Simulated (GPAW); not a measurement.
Wanted: an ASE script for a GPAW 26.7.0 run.

- Task: relaxation of cell and atoms
- Functional: r2SCAN
- Potentials or basis: GPAW PAW data sets (gpaw-data 1.2.1)
- Cutoff: 600 eV
- Basis: pw
- k mesh: 12 × 12 × 12
- Occupations: fermi-dirac, width 0.05 eV
- Spin: no spin polarisation
- Maxiter: 150
- Optimizer: BFGS
- Fmax: 0.02 eV/Å
- Max steps: 60
- Convergence: density=1e-05 forces=0.0001

W:

```
W
1.0
    -1.58234    1.58234    1.58234
     1.58234   -1.58234    1.58234
     1.58234    1.58234   -1.58234
W
1
Direct
  0.00000 0.00000 0.00000
```

The input as run:

run.py

```python
from ase import Atoms
from ase.filters import FrechetCellFilter
from ase.io import write
from ase.optimize import BFGS
from gpaw import GPAW, PW

atoms = Atoms(['W'],
              cell=[[-1.582345, 1.582345, 1.582345],
                    [1.582345, -1.582345, 1.582345],
                    [1.582345, 1.582345, -1.582345]],
              scaled_positions=[[0.0, 0.0, 0.0]],
              pbc=True)

calc = GPAW(mode=PW(600),
            xc='MGGA_X_R2SCAN+MGGA_C_R2SCAN',
            kpts={'size': (12, 12, 12), 'gamma': True},
            occupations={'name': 'fermi-dirac', 'width': 0.05},
            nbands=16,
            convergence={'density': 1e-05, 'forces': 0.0001},
            maxiter=150,
            txt='gpaw.txt')
atoms.calc = calc
opt = BFGS(FrechetCellFilter(atoms), trajectory='relax.traj', logfile='-')
done = opt.run(fmax=0.02, steps=60)
calc.write('gs.gpw')
write('result.traj', atoms)
print('Converged:', done)
print('Cell:', atoms.cell.cellpar().round(4))
print('Volume:', round(atoms.get_volume(), 4))
print(atoms.get_scaled_positions().round(5))
```

Potentials or basis: GPAW PAW data sets (gpaw-data 1.2.1), pw.

Run with:

```sh
$ OMP_NUM_THREADS=1 python run.py
```

Results of the run:

```
Relaxed volume                         : 15.99 Å³/atom
Relaxed cell                           : a = 2.749 Å, b = 2.749 Å, c = 2.749 Å, α = 109.47°, β = 109.47°, γ = 109.47°
Space group after relaxing (to 0.05 Å) : Im-3m (No. 229)
Energy gained by relaxing              : 1.4 meV/atom
Ionic steps                            : 3
Pressure after relaxing                : 0.0 GPa
Band gap on the k mesh                 : none (metal or under the smearing width)
```

Caveat: the real-space grid changes only in steps as the cell moves; the PAW data sets were made with another functional, which shifts forces and pressure a little.

It took 77 s on 1 thread of Arm Neoverse V2, on a shared host, peak memory 0.49 GiB.
